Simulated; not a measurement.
Input and command of a calculation (plane waves; scalar-relativistic PAW potentials unless the input names others):

```yaml
crystal:
  lattice:
    - [3.8996722729, 2.2514768365, 2.6542300613]
    - [-3.8996722729, 2.2514768365, 2.6542300613]
    - [0.0, -4.5029536731, 2.6542300613]
  atoms:
    - { symbol: Cs, position: [0.5, 0.5, 0.5] }
    - { symbol: Br, position: [0.0, 0.0, 0.0] }
    - { symbol: F, position: [0.0778, 0.8089, 0.7042] }
    - { symbol: F, position: [0.7042, 0.0778, 0.8089] }
    - { symbol: F, position: [0.8089, 0.7042, 0.0778] }
    - { symbol: F, position: [0.9222, 0.1911, 0.2958] }
    - { symbol: F, position: [0.2958, 0.9222, 0.1911] }
    - { symbol: F, position: [0.1911, 0.2958, 0.9222] }
basis:
  ecutwfc: 420
kpoints:
  mp_grid: { grid: [6, 6, 6], shift: [0.5, 0.5, 0.5] }
hamiltonian:
  xc: pbesol
scf:
  occupations: { method: gaussian, width: 0.02 }
output:
  forces: true
  eigenvalues: true
  stress: true
```

```bash
dft run input.yaml --threads 1 --pin off --max-ram 2560MiB --backend cpu --events-out ev --progress --plain --runs-dir out
```

Abridged log:
```
Pseudopotentials: kind: paw
Pseudopotential: Cs, paw, valence charge 9, recommended cutoff 420 eV (normal)
Pseudopotential: Br, paw, valence charge 7, recommended cutoff 420 eV (normal)
Pseudopotential: F, paw, valence charge 7, recommended cutoff 420 eV (normal)
Functional definition: PBEsol
Crystal: 8 atoms, lattice volume = 139.825 Å³
Basis set: ecut = 420 eV, 2757 PW (Γ), exchange–correlation on 72×72×72 points (8 copies of the dense FFT grid, shifted against one another)
Bands: 37, of which v1, the nominal top of the filled ones, is band 29 counted from 1 (28 counted from 0)
Symmetry: 6 space group operations
Space group: R-3 (ITA 148), of the structure as read, at distance tolerance 5.2e-5 Å
k-points: 38 of 216
Initial density: superposition of atomic densities (neutral atoms: chi_scale 0, normalization atom), corrected by the library's trained network
Initial wavefunctions: pseudopotential atomic-orbital guess
Functional: x = pbesol(κ = 0.804, μ = 0.12345679), c = pbesol(β = 0.046)
SCF iter   1: F=—  HF=-13120.803065 eV  |F-HF|=—  |Δ(HF+E_count)|=         —  Δρ=1.01e-2  dr2=8.61e-2  ethr=1.77e-3  ⟨swp⟩=8.5  Hψ=7658  notcnv=0  defer=1
SCF iter   2: F=—  HF=-13120.780804 eV  |F-HF|=—  |Δ(HF+E_count)|=   2.23e-2  Δρ=2.48e-3  dr2=5.32e-3  ethr=1.49e-4  ⟨swp⟩=2.1  Hψ=2896  notcnv=0  defer=94
SCF iter   3: F=—  HF=-13120.780088 eV  |F-HF|=—  |Δ(HF+E_count)|=   7.17e-4  Δρ=9.82e-4  dr2=1.05e-3  ethr=9.17e-6  ⟨swp⟩=2.0  Hψ=2211  notcnv=0  defer=56
automatic band count: iteration 3 solves 36 bands in place of 37: the levels show a gap, and the empty bands left out lie too high to hold charge; the band table lists the bands solved (type scf.n_extra_bands for more)
SCF iter   4: F=—  HF=-13120.780212 eV  |F-HF|=—  |Δ(HF+E_count)|=   1.25e-4  Δρ=2.13e-4  dr2=7.95e-5  ethr=1.80e-6  ⟨swp⟩=2.0  Hψ=2261  notcnv=0  defer=56
SCF iter   5: F=—  HF=-13120.780183 eV  |F-HF|=—  |Δ(HF+E_count)|=   2.91e-5  Δρ=7.38e-5  dr2=4.26e-6  ethr=1.37e-7  ⟨swp⟩=2.8  Hψ=2821  notcnv=0  defer=56
SCF iter   6: F=—  HF=-13120.780183 eV  |F-HF|=—  |Δ(HF+E_count)|=   4.39e-8  Δρ=9.70e-6  dr2=1.37e-7  ethr=7.35e-9  ⟨swp⟩=2.1  Hψ=2130  notcnv=0  defer=56
SCF iter   7: F=-13120.780183 eV  HF=-13120.780183 eV  |F-HF|=9.53e-9  |Δ(HF+E_count)|=   1.76e-7  Δρ=2.49e-6  dr2=8.88e-9  ethr=1.72e-10  ⟨swp⟩=9.6  Hψ=5856  notcnv=0
SCF 1 converged in 7 iterations: F = -13120.780183 eV  dr2 = 8.88e-9
SCF converged after 7 iterations
Free energy (F): -13120.780183 eV
Harris-Foulkes:  -13120.780183 eV  (|F-HF|=9.53e-9)
Internal energy: -13120.780183 eV  (E = F + TS)
E sigma→0 (E₀):  -13120.780183 eV
Fermi energy:    3.461987 eV
--- Forces (eV/Å), atoms counted from 1 ---
  atom   1  Cs     0.00000000     0.00000000     0.00000000
  atom   2  Br     0.00000000     0.00000000     0.00000000
  atom   3  F      0.35225762     0.35036706    -0.37066872
  atom   4  F     -0.47955559     0.12988052    -0.37066872
  atom   5  F      0.12729796    -0.48024758    -0.37066872
  atom   6  F     -0.35225762    -0.35036706     0.37066872
  atom   7  F      0.47955559    -0.12988052     0.37066872
  atom   8  F     -0.12729796     0.48024758     0.37066872
--- Stress (GPa, compression-positive) ---
        3.192370       0.000000       0.000000
        0.000000       3.192370       0.000000
        0.000000       0.000000       3.142149
  P = ⅓ Tr σ = 3.1756 GPa (31.756 kbar)
```

Apart from outputs and empty bands, the input differs from a reference run on usual settings in kpoints.mp_grid.shift: not typed → [0.5, 0.5, 0.5]. The reference, at the same geometry (not necessarily relaxed), gave pressure 3.18 GPa, largest force 0.620 eV/Å, gap on the mesh 4.22 eV. This run converged in 7 SCF iterations (reference: 7) with an energy at zero smearing 0.02 meV/atom above the reference's, pressure 3.18 GPa, largest force 0.620 eV/Å, gap on the mesh 4.25 eV.

Time: 12 s on 1 thread of Intel(R) Xeon(R) Processor @ 2.70GHz, with other jobs on the host, peak memory 0.48 GiB.